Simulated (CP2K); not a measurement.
## SiNi3 under changes of volume

One of the cells (11.109 Å³/atom); the others are scaled copies at fixed shape and fractional positions:

```xyz
4
Lattice="3.5420 0.0000 0.0000 0.0000 3.5420 0.0000 0.0000 0.0000 3.5420" Properties=species:S:1:pos:R:3 pbc="T T T"
Ni    1.7710    1.7710    0.0000
Ni    1.7710    0.0000    1.7710
Ni    0.0000    1.7710    1.7710
Si    0.0000    0.0000    0.0000
```

* Program: CP2K 2026.2
* Functional: LDA
* Potentials or basis: GTH_POTENTIALS Ni GTH-PADE-q18, Si GTH-PADE-q4; TZVP-MOLOPT-SR-GTH, TZVP-MOLOPT-PBE-GTH basis
* Density cutoff: 8163 eV
* k mesh: 8 × 8 × 8
* Occupations: fermi-dirac, width 0.05 eV
* Spin: collinear spin, ferromagnetic start
* Starting moments: [1.0, 1.0, 1.0, 0.0] μB

```csv
volume (Å³/atom),energy over the lowest point (meV/atom),pressure (GPa)
10.443,0.00,-10.0
10.665,16.99,-14.4
10.887,39.71,-18.2
11.109,?,?
11.331,99.60,-24.6
11.554,135.61,-27.2
11.776,175.01,-29.5
```

**Question.** What does the run at 11.109 Å³/atom give?

**Answer.** Energy over the lowest point 67.45 meV/atom; pressure -21.6 GPa.

Worked out: A Birch-Murnaghan fit of order 3 (a polynomial in V^(-2/3)) to the other rows has no minimum within the range. It gives 67.44 meV/atom at 11.109 Å³/atom, against the run's 67.45, and -dE/dV = -21.7 GPa, against -21.6.

Energies are extrapolated to zero smearing.

Caveats: the basis of atomic orbitals isn't converged, which shifts pressures, moduli and gaps.

Timing: 7 timed runs behind this (LDA single point; inputs of 4 atoms) needed 92 s to 2.5 min of wall time each (median 2.4 min), on 2 MPI ranks of AMD EPYC 7R43 (Zen 3). Launch command: `OMP_NUM_THREADS=1 mpirun -n 2 cp2k.psmp -i sini3_eos.inp -o sini3_eos.out`. The hosts were shared with other jobs.
